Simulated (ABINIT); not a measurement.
Sn2Pt:

```
Pt Sn
1.0
     0.00000    3.19951    3.19951
     3.19951    0.00000    3.19951
     3.19951    3.19951    0.00000
Pt Sn
1 2
Direct
  0.00000 0.00000 0.00000
  0.75000 0.75000 0.75000
  0.25000 0.25000 0.25000
```

The cell isn't the ideal one: cell relaxed at zero pressure by an earlier run.

Base run:

```yaml
Program: ABINIT 10.8.3 (patched build)
Functional: LDA
Potentials_or_basis: PseudoDojo NC SR LDA v0.4.1 standard
Cutoff: 1088 eV
k_mesh: 8 × 8 × 8, with 4 shifts
Occupations: fermi-dirac, width 0.136 eV
Spin: no spin polarisation
```

Its results: pressure 0.6 GPa.

Q: The run is repeated on the same cell with these changes: k mesh from 8 × 8 × 8, with 4 shifts to 5 × 5 × 5; occupations from fermi-dirac, width 0.136 eV to fermi-dirac, width 0.05 eV. What comes out?

A: Pressure -0.1 GPa.

Of two timed runs behind this (inputs of 3 atoms), the shorter took 24 s of wall time and the longer 6.4 min, on 4 MPI ranks of Arm Neoverse V1. Among them: LDA single point, 24 s. The hosts were shared with other jobs, which can slow a run.
